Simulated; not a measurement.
A plane-wave DFT run (scalar-relativistic PAW potentials unless the input names others): input and command.

```yaml
crystal:
  lattice:
    - [7.9386500741, 0.0, 0.0]
    - [0.0, 4.6473789467, 0.0]
    - [0.0, 0.0, 9.6126030235]
  atoms:
    - { symbol: Pb, position: [0.2455043855, 0.25, 0.4158207521] }
    - { symbol: Pb, position: [0.7544956145, 0.75, 0.5841792479] }
    - { symbol: Pb, position: [0.7455043855, 0.25, 0.0841792479] }
    - { symbol: Pb, position: [0.2544956145, 0.75, 0.9158207521] }
    - { symbol: Br, position: [0.9808415495, 0.75, 0.337297854] }
    - { symbol: Br, position: [0.5191584505, 0.25, 0.837297854] }
    - { symbol: Br, position: [0.4808415495, 0.75, 0.162702146] }
    - { symbol: Br, position: [0.0191584505, 0.25, 0.662702146] }
    - { symbol: Cl, position: [0.8594842739, 0.75, 0.9263796146] }
    - { symbol: Cl, position: [0.6405157261, 0.25, 0.4263796146] }
    - { symbol: Cl, position: [0.3594842739, 0.75, 0.5736203854] }
    - { symbol: Cl, position: [0.1405157261, 0.25, 0.0736203854] }
basis:
  ecutwfc: 420
  ecutrho_ratio: 1
kpoints:
  mp_grid: { grid: [4, 6, 4] }
hamiltonian:
  xc: pbe
scf:
  occupations: { method: gaussian, width: 0.02 }
  max_iter: 60
output:
  forces: true
  eigenvalues: true
  stress: true
```

```bash
dft run input.yaml --threads 1 --pin off --max-ram 2560MiB --backend cpu --events-out ev --progress --plain --runs-dir out
```

Abridged log:
```
Basis set: ecut = 420 eV, 6929 PW (Γ), exchange–correlation on 80×48×100 points (8 copies of the dense FFT grid, shifted against one another)
Bands: 68, of which v1, the nominal top of the filled ones, is band 56 counted from 1 (55 counted from 0)
Symmetry: 8 space group operations
k-points: 36 of 96
SCF iter   1: F=—  HF=-63089.454838 eV  |F-HF|=—  |Δ(HF+E_count)|=         —  Δρ=1.88e-3  dr2=9.47e-3  ethr=1.77e-3  ⟨swp⟩=9.1  Hψ=11276  notcnv=0  defer=2
SCF iter   2: F=—  HF=-63089.456318 eV  |F-HF|=—  |Δ(HF+E_count)|=   1.48e-3  Δρ=9.59e-4  dr2=1.68e-3  ethr=8.45e-6  ⟨swp⟩=2.2  Hψ=5097  notcnv=0  defer=205
SCF iter   3: F=—  HF=-63089.458824 eV  |F-HF|=—  |Δ(HF+E_count)|=   2.51e-3  Δρ=2.79e-4  dr2=1.27e-4  ethr=1.50e-6  ⟨swp⟩=2.0  Hψ=3766  notcnv=0  defer=97
automatic band count: iteration 3 solves 65 bands in place of 68: the levels show a gap, and the empty bands left out lie too high to hold charge; the band table lists the bands solved (type scf.n_extra_bands for more)
SCF iter   4: F=—  HF=-63089.459104 eV  |F-HF|=—  |Δ(HF+E_count)|=   2.80e-4  Δρ=8.71e-5  dr2=1.65e-5  ethr=1.13e-7  ⟨swp⟩=2.0  Hψ=4259  notcnv=0  defer=97
SCF iter   5: F=—  HF=-63089.460523 eV  |F-HF|=—  |Δ(HF+E_count)|=   1.42e-3  Δρ=2.81e-5  dr2=1.20e-6  ethr=1.48e-8  ⟨swp⟩=2.4  Hψ=4502  notcnv=0  defer=97
SCF iter   6: F=—  HF=-63089.460528 eV  |F-HF|=—  |Δ(HF+E_count)|=   4.99e-6  Δρ=8.90e-6  dr2=1.80e-7  ethr=1.07e-9  ⟨swp⟩=2.9  Hψ=4378  notcnv=0  defer=97
SCF iter   7: F=-63089.460528 eV  HF=-63089.460528 eV  |F-HF|=1.00e-8  |Δ(HF+E_count)|=   4.41e-7  Δρ=1.71e-6  dr2=6.49e-9  ethr=8.93e-11  ⟨swp⟩=9.2  Hψ=11030  notcnv=0
SCF 1 converged in 7 iterations: F = -63089.460528 eV  dr2 = 6.49e-9
SCF converged after 7 iterations
Free energy (F): -63089.460528 eV
Harris-Foulkes:  -63089.460528 eV  (|F-HF|=1.00e-8)
Internal energy: -63089.460528 eV  (E = F + TS)
E sigma→0 (E₀):  -63089.460528 eV
Fermi energy:    5.772303 eV
--- Forces (eV/Å), atoms counted from 1 ---
  atom   1  Pb    -0.03494127     0.00000000     0.03999793
  atom   2  Pb     0.03494127     0.00000000    -0.03999793
  atom   3  Pb    -0.03494127     0.00000000    -0.03999793
  atom   4  Pb     0.03494127     0.00000000     0.03999793
  atom   5  Br     0.01172144     0.00000000    -0.00216446
  atom   6  Br    -0.01172144     0.00000000    -0.00216446
  atom   7  Br     0.01172144     0.00000000     0.00216446
  atom   8  Br    -0.01172144     0.00000000     0.00216446
  atom   9  Cl    -0.02153864     0.00000000     0.03055311
  atom  10  Cl     0.02153864     0.00000000     0.03055311
  atom  11  Cl    -0.02153864     0.00000000    -0.03055311
  atom  12  Cl     0.02153864     0.00000000    -0.03055311
--- Stress (GPa, compression-positive) ---
       -0.055817       0.000000       0.000000
        0.000000      -0.047640       0.000000
        0.000000       0.000000       0.011174
  P = ⅓ Tr σ = -0.0308 GPa (-0.308 kbar)
```

What should be changed?

The fault is a density cutoff too low for products of the waves, which reach up to 4 times the waves' cutoff (basis.ecutrho_ratio: not typed → 1, the first being the value of the sound run). Setting it back cures it. The log, from which this was withheld above, says: «Warning: basis.ecutrho_ratio = 1 (ecutrho = 420 eV) is below the records' recommended 1680 eV» «settings of this run that can trade accuracy for cost: basis.ecutrho_ratio < 4. Do not mix this run's numbers with those of runs without the same settings; the input reference describes each key» The run converged all the same, with an energy at zero smearing 54.04 meV/atom below the reference's, pressure -0.03 GPa, largest force 0.053 eV/Å, gap on the mesh 3.42 eV, so convergence alone doesn't show that an input is right. A reference run on usual settings, whose relaxation ended at this geometry, converged, and the end of its own relaxation has pressure 0.00 GPa, largest force 0.004 eV/Å, gap on the mesh 3.40 eV.

The run took 75 s on 1 thread of Arm Neoverse V2 (shared host), peak memory 0.88 GiB.